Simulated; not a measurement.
The system is Ir.

```
Ir
1.0
     2.75138    0.00000    0.00000
    -1.37569    2.38276    0.00000
     0.00000    0.00000    4.46229
Ir
2
Direct
  0.33333 0.66667 0.25000
  0.66667 0.33333 0.75000
```

This isn't the form of Ir at room conditions, which is fcc.

Base run:

- Program: an electronic-structure code
- Functional: r2SCAN
- Potentials or basis: all-electron LAPW, scalar-relativistic
- Cutoff: 277 eV (chosen from the basis error)
- Basis error allowed: 0.001 eV/atom
- k mesh: 11 × 11 × 6
- Occupations: fermi-dirac, width 0.05 eV
- Spin: no spin polarisation

Its results: pressure -8.5 GPa.

Q: The run is repeated on the same cell with these changes: functional from r2SCAN to PBEsol. What comes out?

A: Pressure -12.4 GPa.

Time and hardware: of two timed runs behind this (inputs of 2 atoms), the shorter took 60 s of wall time and the longer 73 s, on one thread of Arm Neoverse N1. The hosts were shared with other jobs. The program was a development build.
